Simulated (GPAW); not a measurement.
Crystal: AlPt3.

```
Pt Al
1.0
     3.88993    0.00000    0.00000
     0.00000    3.88993    0.00000
     0.00000    0.00000    3.88993
Pt Al
3 1
Cartesian
  1.9450 0.0000 1.9450
  1.9450 1.9450 0.0000
  0.0000 1.9450 1.9450
  0.0000 0.0000 0.0000
```

The cell comes from a database or a generator and needn't be the stable form of this composition.

Base run:

| Quantity | Value |
| --- | --- |
| Program | GPAW 26.7.0 |
| Functional | PBE |
| Potentials or basis | GPAW PAW data sets (gpaw-data 1.2.1) |
| Cutoff | 600 eV |
| Basis | pw |
| k mesh | 7 × 7 × 7 |
| Occupations | fermi-dirac, width 0.05 eV |
| Spin | no spin polarisation |
| Hubbard terms | Pt d U = 2 eV |

Its results: band gap on the k mesh none (metal or under the smearing width); pressure 3.2 GPa.

The run is repeated on the same cell with these changes: hubbard terms from Pt d U = 2 eV to Pt d U = 4 eV. What comes out?

Band gap on the k mesh none (metal or under the smearing width); pressure 1.3 GPa.

Caveats: U without spin polarisation on a metal has little footing; the U is typed as a test and isn't derived for this compound.

Cost: of two timed runs behind this (PBE+U single point; inputs of 4 atoms), the shorter took 40 s of wall time and the longer 42 s, on one thread of Arm Neoverse V2. The hosts were shared with other jobs, which can slow a run.
